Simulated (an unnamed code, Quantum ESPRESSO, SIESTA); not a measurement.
# One calculation of SiO2, 3 ways

```
CELL_PARAMETERS angstrom
4.23317 0.00000 0.00000
0.00000 4.23317 0.00000
0.00000 0.00000 2.69349
ATOMIC_POSITIONS crystal
Si 0.00000 0.00000 0.00000
Si 0.50000 0.50000 0.50000
O 0.80684 0.19316 0.50000
O 0.30684 0.30684 0.00000
O 0.19316 0.80684 0.50000
O 0.69316 0.69316 0.00000
```

The cell comes from a database or a generator and needn't be the stable form of this composition.

Alike in all runs: task band structure; functional LDA; k mesh 6 × 6 × 10; occupations fermi-dirac, width 0.05 eV; no spin polarisation; no spin-orbit coupling. LDA stands for any of its common fits. Pressure is positive in compression and, in plane waves, holds the error of the finite cutoff. Gaps are the smaller of the mesh's and the band path's.

```csv
program and potentials,plane-wave cutoff (eV),notes,band gap (eV),pressure (GPa),largest force (eV/Å)
"unnamed code, all-electron LAPW, scalar-relativistic",-,-,5.02,-13.94,0.137
"Quantum ESPRESSO, GBRV 1.5 LDA",612,-,?,?,?
"SIESTA, files PseudoDojo sr-lda-0.4.1-standard, DZP (energy shift 0.003 Ry)",-,atomic basis,4.95,-12.42,0.114
```

Q: Estimate from the other rows what the run with Quantum ESPRESSO, GBRV 1.5 LDA gave.

A: Band gap 5.05 eV; pressure -13.54 GPa; largest force 0.119 eV/Å. The other rows, which needn't bracket it: band gap 4.95 to 5.02; pressure -13.94 to -12.42; largest force 0.114 to 0.137.

Wall times with 6 atoms in the input: LDA band structure in the unnamed code, 14 s on 4 threads of AMD EPYC 7R43 (Zen 3). The hosts were shared with other jobs. The unnamed code was a development build. Quantum ESPRESSO was version 7.5.
